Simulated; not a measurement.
# ZrB: moving Zr off its site

ZrB, Fm-3m, a = 4.650 Å (as given, not relaxed at this level: 34.8 GPa). The structure is a COD entry; whether it is the stable form wasn't checked. The program: PBE, PAW, 420 eV, Γ-centred 18×18×18 mesh on 2 atoms, Gaussian smearing 0.15 eV; no spin polarisation.

```yaml
crystal:
  lattice:
    - [0.00000, 2.32500, 2.32500]
    - [2.32500, 0.00000, 2.32500]
    - [2.32500, 2.32500, 0.00000]
  atoms:
    - { symbol: Zr, position: [0.00000, 0.00000, 0.00000] }
    - { symbol: B, position: [0.50000, 0.50000, 0.50000] }
```

Atom 1 (Zr) moves by x along the unit vector (0.000, -0.707, -0.707), with its periodic images; all else is held. y is the free energy of the cell over the start, F the force along the path summed over the moved atoms. Symmetry makes y even in x.

```
  x (Å) y (meV) F (eV/Å)
-0.5000        ?         ?
-0.2500    331.7      2.75
 0.0000      0.0      0.00
 0.0625     20.0     -0.64
 0.1250     80.3     -1.30
 0.1875    183.2     -2.01
 0.3125    527.1     -3.50
 0.3750    769.4     -4.25
 0.4375   1058.4     -5.00
```

Fit y = c2 x² + c4 x⁴ to the energies of the other rows, give the force constant, and predict energy and force of the missing row.

Least squares on the rows shown. y = 5225.3 x² + 1627.9 x⁴. The force constant is 2 c2 = 10.5 eV/Å², for the cell as given, at 34.8 GPa (for all images moving together, not for a lone atom). With two atoms in a cubic cell this is the optical mode at Γ (in a metal it hangs on mesh and smearing): ω = 521.5 √(2 c2/μ) = 542 cm⁻¹ for μ = 9.66 u. The force −dy/dx at the missing row is 6.04 eV/Å (computed 5.69). At x = -0.5000 the fit asked for gives 1408.1 meV. The run gave 1393.0 meV, so the fit is 15.1 meV too high, 1.1 % of the span of the series, against an rms of 1.7 meV on the fitted rows. The row lies outside the fitted range. With a term in x⁶ added, a fit to the same known rows predicts 1384.7 meV, a smaller miss on the other side.

Time and hardware: 9 of the runs behind this (PBE single point; inputs of 2 atoms) took 4.6 to 40 s of wall time each (median 28 s), on one thread of Arm Neoverse V1. Launch command: `dft run input.yaml --threads 1 --pin off --max-ram 2560MiB --backend cpu --events-out ev --progress --plain --runs-dir out`. The hosts were shared, so the times are rough. The program was a development build.
